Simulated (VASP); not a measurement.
# Yb (Im-3m) in VASP: reference runs, part 2 of 2

VASP 6.6.1. The steps go on from the part before.

## (3) Equation of state, PBE, collinear spin, ferromagnetic start, 38.24 Å³/atom (volume scaled by 0.96)

The input, INCAR:

```
PREC = Accurate
ENCUT = 520
EDIFF = 1E-7
ISMEAR = -1
SIGMA = 0.05
LREAL = False
LASPH = True
NELM = 150
ALGO = Normal
ISIF = 2
LWAVE = False
LCHARG = False
ISPIN = 2
MAGMOM = 1
LORBIT = 11
LMAXMIX = 6
GGA = PE
NBANDS = 22
```

The input, KPOINTS:

```
Automatic mesh
0
Gamma
  9 9 9
```

The input, POSCAR:

```
Yb
1.0
   -2.1224053409      2.1224053409      2.1224053409
    2.1224053409     -2.1224053409      2.1224053409
    2.1224053409      2.1224053409     -2.1224053409
Yb
1
Direct
    0.0000000000      0.0000000000      0.0000000000
```

Potentials or basis: VASP PAW PBE potentials, release 64 (Yb).

Run with:

```
$ cat potpaw_PBE.64/Yb/POTCAR > POTCAR
$ mpirun -np 1 vasp_std > vasp.out
```

It took 6.9 min on 1 thread of Intel Xeon Platinum 8488C (Sapphire Rapids), shared host; peak memory 0.21 GiB.

The run converged. Its results:

| Quantity | Value |
| --- | --- |
| Free energy | -3.5563 eV |
| Pressure | -1.7 GPa |
| Band gap on the k mesh | none (metal or under the smearing width) |
| Net moment | 0.00 μB per cell |
| Valence electrons inside the program's atomic spheres | Yb 22.07 |

Caveat: spin-orbit coupling is left out, which moves the levels of the heavy elements.

## (4) Equation of state, PBE, collinear spin, ferromagnetic start, 39.04 Å³/atom (volume scaled by 0.98)

The input, INCAR:

```
SYSTEM = Yb
ALGO = Normal
EDIFF = 1E-7
ENCUT = 520
GGA = PE
ISIF = 2
ISMEAR = -1
ISPIN = 2
LASPH = .True.
LCHARG = .False.
LMAXMIX = 6
LORBIT = 11
LREAL = .False.
LWAVE = .False.
MAGMOM = 1
NBANDS = 22
NELM = 100
PREC = Accurate
SIGMA = 0.05
```

The input, KPOINTS:

```
k-points
0
Gamma
  9 9 9
  0 0 0
```

The input, POSCAR:

```
Yb
1.0
   -2.1370430817      2.1370430817      2.1370430817
    2.1370430817     -2.1370430817      2.1370430817
    2.1370430817      2.1370430817     -2.1370430817
Yb
1
Direct
    0.0000000000      0.0000000000      0.0000000000
```

Run with:

```
$ cat potpaw_PBE.64/Yb/POTCAR > POTCAR
$ mpirun -np 1 vasp_std > vasp.out
```

Wall time 5.2 min (1 thread of Intel Xeon Platinum 8488C (Sapphire Rapids), shared host); peak memory 0.22 GiB.

It converged, with:

```yaml
Free_energy: -3.5463 eV
Pressure: -3.1 GPa
Band_gap_on_the_k_mesh: none (metal or under the smearing width)
Net_moment: 0.00 μB per cell
Valence_electrons_inside_the_program's_atomic_spheres: Yb 22.06
```

Caveat: spin-orbit coupling is left out, which moves the levels of the heavy elements.

## (5) Equation of state, PBE, collinear spin, ferromagnetic start, 40.63 Å³/atom (volume scaled by 1.02)

The input, INCAR:

```
SYSTEM = Yb
PREC     = Accurate       ! precision mode
ENCUT    = 520            ! plane-wave cutoff, eV
EDIFF    = 1E-7           ! SCF threshold, eV
ISMEAR   = -1             ! smearing method
SIGMA    = 0.05           ! smearing width, eV
LREAL    = .FALSE.        ! projectors in reciprocal space
LASPH    = .TRUE.         ! aspherical terms in the spheres
NELM     = 120            ! most SCF steps
ALGO     = Normal         ! electronic algorithm
ISIF     = 2              ! what is computed and relaxed
LWAVE    = .FALSE.        ! write WAVECAR
LCHARG   = .FALSE.        ! write CHGCAR
ISPIN    = 2              ! spin polarisation
MAGMOM   = 1              ! initial moments
LORBIT   = 11             ! projections on sites
LMAXMIX  = 6              ! l up to which the mixer works
GGA      = PE             ! functional
NBANDS   = 22             ! bands
```

The input, KPOINTS:

```
Automatic mesh
0
G
  9 9 9
  0 0 0
```

The input, POSCAR:

```
Yb
1.0
   -2.1657316470      2.1657316470      2.1657316470
    2.1657316470     -2.1657316470      2.1657316470
    2.1657316470      2.1657316470     -2.1657316470
Yb
1
Direct
    0.0000000000      0.0000000000      0.0000000000
```

Run with:

```
$ cat potpaw_PBE.64/Yb/POTCAR > POTCAR
$ mpirun -np 1 vasp_std > vasp.out
```

It took 5.3 min on 1 thread of Intel Xeon Platinum 8488C (Sapphire Rapids), shared host; peak memory 0.22 GiB.

It converged, with:

```yaml
Free_energy: -3.5227 eV
Pressure: -2.8 GPa
Band_gap_on_the_k_mesh: none (metal or under the smearing width)
Net_moment: 0.00 μB per cell
Valence_electrons_inside_the_program's_atomic_spheres: Yb 22.05
```

Caveat: spin-orbit coupling is left out, which moves the levels of the heavy elements.

## (6) Equation of state, PBE, collinear spin, ferromagnetic start, 41.43 Å³/atom (volume scaled by 1.04)

The input, INCAR:

```
PREC = Accurate ; ENCUT = 520
EDIFF = 1E-7 ; ISMEAR = -1
SIGMA = 0.05 ; LREAL = F
LASPH = T ; NELM = 150
ALGO = Normal ; ISIF = 2
LWAVE = F ; LCHARG = F
ISPIN = 2 ; MAGMOM = 1
LORBIT = 11 ; LMAXMIX = 6
GGA = PE ; NBANDS = 22
```

The input, KPOINTS:

```
Automatic mesh
0
Gamma
  9 9 9
```

The input, POSCAR:

```
Yb
1.0
   -2.1797952336      2.1797952336      2.1797952336
    2.1797952336     -2.1797952336      2.1797952336
    2.1797952336      2.1797952336     -2.1797952336
Yb
1
Direct
    0.0000000000      0.0000000000      0.0000000000
```

Potentials or basis: VASP PAW PBE potentials, release 64 (Yb).

Run with:

```
$ cat potpaw_PBE.64/Yb/POTCAR > POTCAR
$ mpirun -np 1 vasp_std > vasp.out
```

Wall time 5.3 min (1 thread of Intel Xeon Platinum 8488C (Sapphire Rapids), shared host); peak memory 0.21 GiB.

It converged, with:

```
Free energy                                           : -3.5094 eV
Pressure                                              : -4.1 GPa
Band gap on the k mesh                                : none (metal or under the smearing width)
Net moment                                            : 0.00 μB per cell
Valence electrons inside the program's atomic spheres : Yb 22.05
```

Caveat: spin-orbit coupling is left out, which moves the levels of the heavy elements.

## (7) Equation of state, PBE, collinear spin, ferromagnetic start, 42.23 Å³/atom (volume scaled by 1.06)

The input, INCAR:

```
PREC = Accurate
ENCUT = 520
EDIFF = 1E-7
ISMEAR = -1
SIGMA = 0.05
LREAL = False
LASPH = True
NELM = 120
ALGO = Normal
ISIF = 2
LWAVE = False
LCHARG = False
ISPIN = 2
MAGMOM = 1
LORBIT = 11
LMAXMIX = 6
GGA = PE
NBANDS = 22
```

The input, KPOINTS:

```
regular mesh
0
Gamma
  9 9 9
```

The input, POSCAR:

```
Yb
1.0
   -2.1936796540      2.1936796540      2.1936796540
    2.1936796540     -2.1936796540      2.1936796540
    2.1936796540      2.1936796540     -2.1936796540
Yb
1
Direct
    0.0000000000      0.0000000000      0.0000000000
```

Run with:

```
$ cat potpaw_PBE.64/Yb/POTCAR > POTCAR
$ mpirun -np 1 vasp_std > vasp.out
```

Run time: 3.3 min. Hardware: 1 thread of Intel Xeon Platinum 8488C (Sapphire Rapids), shared host; peak memory 0.23 GiB.

It converged, with:

```yaml
Free_energy: -3.4953 eV
Pressure: -2.8 GPa
Band_gap_on_the_k_mesh: none (metal or under the smearing width)
Net_moment: 0.00 μB per cell
Valence_electrons_inside_the_program's_atomic_spheres: Yb 22.04
```

Caveat: spin-orbit coupling is left out, which moves the levels of the heavy elements.

## (8) Equation of state, PBE, collinear spin, ferromagnetic start

Potentials or basis: VASP PAW PBE potentials, release 64 (Yb).

No new run: the results of the series are fitted here.

Results:

```
Equilibrium volume : 34.52 Å³/atom (rough: see the caveat)
Bulk modulus       : 23 GPa (rough)
```

Energy against volume, from the lowest point:
```csv
volume (Å³/atom),energy (meV/atom)
38.242,0.00
39.039,9.96
39.836,21.23
40.633,33.55
41.429,46.85
42.226,60.99
```

Caveat: the minimum lies near or beyond the end of the volumes run; spin-orbit coupling is left out, which moves the levels of the heavy elements. The state reached can hang on the start; a lower one may exist.

## (9) Single point, PBE, collinear spin, ferromagnetic start (cell strained at random at fixed volume)

The input, INCAR:

```
PREC     = Accurate       # precision mode
ENCUT    = 520            # plane-wave cutoff, eV
EDIFF    = 1E-7           # SCF threshold, eV
ISMEAR   = -1             # smearing method
SIGMA    = 0.05           # smearing width, eV
LREAL    = F              # projectors in reciprocal space
LASPH    = T              # aspherical terms in the spheres
NELM     = 150            # most SCF steps
ALGO     = Normal         # electronic algorithm
ISIF     = 2              # what is computed and relaxed
LWAVE    = F              # write WAVECAR
LCHARG   = T              # write CHGCAR
ISPIN    = 2              # spin polarisation
MAGMOM   = 1              # initial moments
LORBIT   = 11             # projections on sites
LMAXMIX  = 6              # l up to which the mixer works
GGA      = PE             # functional
LELF     = T              # ELF
LVHAR    = T            
NBANDS   = 22             # bands
```

KPOINTS is that of step 7.

The input, POSCAR:

```
Yb
1.0
   -2.0735160000      2.2226410000      2.1779870000
    2.1304990000     -2.1176140000      2.1299430000
    2.1041480000      2.1482470000     -2.0729600000
Yb
1
Direct
   -0.0141760000     -0.0047220000     -0.0165890000
```

Potentials or basis: VASP PAW PBE potentials, release 64 (Yb).

Run with:

```
$ cat potpaw_PBE.64/Yb/POTCAR > POTCAR
$ mpirun -np 1 vasp_std > vasp.out
```

OUTCAR:

```text
PREC = Accurate
   ENCUT = 520
   EDIFF = 1E-7
   ISMEAR = -1
   LREAL = F
   LASPH = T
   NELM = 150
   ISIF = 2
   ISPIN = 2
   LORBIT = 11
   GGA = PE

 ion  position               nearest neighbor table
   1  0.986  0.995  0.983-

  LATTYP: Found a triclinic cell.
 ALAT       =     6.0426702550
 B/A-ratio  =     0.6093972699
 C/A-ratio  =     0.9864211152
 COS(alpha) =     0.0001718480
 COS(beta)  =     0.5022505501
 COS(gamma) =     0.8109720669
[... 1418 lines left out ...]
  -------------------------------------------------------------------------------------
  Total       -0.6076987     -0.6328651     -0.6336388     -0.0500236     -0.2430503     -0.1307612
  in kB      -24.4413532    -25.4535321    -25.4846531     -2.0119264     -9.7753671     -5.2591516
  external PRESSURE =     -25.1265128 kB  Pullay stress =       0.0000000 kB

 VOLUME and BASIS-vectors are now :
 -----------------------------------------------------------------------------
  energy-cutoff  :      520.00
  volume of cell :       39.84
      direct lattice vectors                 reciprocal lattice vectors
    -2.073516000  2.222641000  2.177987000    -0.004667021  0.223370744  0.226746020
     2.130499000 -2.117614000  2.129943000     0.233114375 -0.007141596  0.229220647
     2.104148000  2.148247000 -2.072960000     0.234618913  0.227349966 -0.008646188

 POSITION                                       TOTAL-FORCE (eV/Angst)
 -----------------------------------------------------------------------------------
      2.14556      2.19613      2.22843         0.000000      0.000000     -0.000000
 -----------------------------------------------------------------------------------
    total drift:                                0.000008     -0.000044     -0.000092

  FREE ENERGIE OF THE ION-ELECTRON SYSTEM (eV)
  ---------------------------------------------------
  free  energy   TOTEN  =        -3.5269380238 eV

  energy  without entropy=       -3.5123039574  energy(sigma->0) =       -3.51962099

 total charge

# of ion       s       p       d       f       tot
--------------------------------------------------
    1        2.213   5.977   0.232  13.638  22.059

 magnetization (x)

# of ion       s       p       d       f       tot
--------------------------------------------------
    1        0.000   0.000  -0.000   0.000   0.000
```

OSZICAR:

```text
N       E                     dE             d eps       ncg     rms          rms(c)
DAV:   1     0.127452627024E+03    0.12745E+03   -0.78567E+03 45696   0.715E+03
DAV:   2     0.127241500498E+02   -0.11473E+03   -0.10945E+03 44764   0.719E+02
[... 13 lines left out ...]
DAV: 108    -0.352693703290E+01    0.59099E-05   -0.24742E-05 61818   0.374E-01    0.949E-02
DAV: 109    -0.352693798703E+01   -0.95413E-06   -0.66746E-06 56648   0.302E-01    0.673E-02
DAV: 110    -0.352693771034E+01    0.27669E-06   -0.23729E-06 56388   0.149E-01    0.518E-02
DAV: 111    -0.352693796234E+01   -0.25200E-06   -0.44001E-07 27568   0.757E-02    0.450E-02
DAV: 112    -0.352693810606E+01   -0.14372E-06   -0.80566E-07 44704   0.407E-02    0.375E-02
DAV: 113    -0.352693802378E+01    0.82287E-07   -0.10043E-07 22934   0.195E-02
   1 F= -.35269380E+01 E0= -.35196210E+01  d E =-.146341E-01  mag=     0.0002
```

stdout:

```text
POSCAR found type information on POSCAR Yb
 POSCAR found :  1 types and       1 ions
 scaLAPACK will be used
 LDA part: xc-table for (Slater+PW92), standard interpolation
 POSCAR, INCAR and KPOINTS ok, starting setup
 FFT: planning ... GRIDC
 FFT: planning ... GRID_SOFT
 FFT: planning ... GRID
 WAVECAR not read
 entering main loop
```

Wall time 86 min (1 thread of Intel Xeon Platinum 8488C (Sapphire Rapids), shared host); peak memory 0.66 GiB.

Results:

```yaml
Free_energy: -3.5269 eV
Pressure: -2.5 GPa
Band_gap_on_the_k_mesh: none (metal or under the smearing width)
Net_moment: 0.00 μB per cell
Valence_electrons_inside_the_program's_atomic_spheres: Yb 22.06
```

Stress tensor (GPa, compression positive):
```
-2.44 -0.20 -0.53
-0.20 -2.55 -0.98
-0.53 -0.98 -2.55
```

Caveat: spin-orbit coupling is left out, which moves the levels of the heavy elements. The state reached can hang on the start; a lower one may exist.

## (10) Summary

| task | cell | gap on the mesh (eV) | pressure (GPa) | moment (μB) |
| --- | --- | --- | --- | --- |
| single point | as given | none | -3.1 | 0.00 |
| equation of state | as given | - | - | - |
| single point | cell strained at random at fixed volume | none | -2.5 | 0.00 |

Alike in all rows: level PBE; potentials or basis VASP PAW PBE potentials, release 64 (Yb); spin collinear, ferromagnetic start; k mesh 9 × 9 × 9; cutoff (eV) 520; smearing fermi-dirac 0.05 eV.

Caveats: spin-orbit coupling is left out, which moves the levels of the heavy elements; the minimum lies near or beyond the end of the volumes run (some runs).

Total energies depend on the potentials used, so only differences within one code and one set of settings carry meaning.
